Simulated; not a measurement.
Crystal: V.

```xyz
2
Lattice="2.6043 0.0000 0.0000 -1.3021 2.2554 0.0000 0.0000 0.0000 4.7233" Properties=species:S:1:pos:R:3 pbc="T T T"
V     0.0000    1.5036    1.1808
V     1.3021    0.7518    3.5425
```

This isn't the form of V at room conditions, which is bcc.

Base run:

```yaml
Program: an electronic-structure code
Functional: PBE
Potentials_or_basis: built-in PAW
Cutoff: "420 eV (not typed: the program's choice for these potentials)"
k_mesh: 10 × 10 × 5
Occupations: fermi-dirac, width 0.05 eV
Spin: collinear spin, ferromagnetic start
Starting_moments: "[4.0, 4.0] μB"
Fixed_moment: 8 μB
```

Its results: pressure 63.4 GPa; site moments V +3.09 μB.

Problem. The run is repeated on the same cell with these changes: fixed moment from 8 μB to 6 μB; moments at the start from [4.0, 4.0] to [3.0, 3.0]. What comes out?

Solution. Pressure 36.2 GPa; site moments V +2.39 μB.

Caveats: the pressure on the cell as given is tens of GPa; the total moment is fixed, so each spin has its own Fermi level; the thresholds are loose for stress.

Time and hardware: of two timed runs behind this (PBE single point; inputs of 2 atoms), the shorter took 1.6 s of wall time and the longer 2.1 s, on 2 threads of Arm Neoverse V2. The hosts were shared, so the times are rough. The program was a development build.
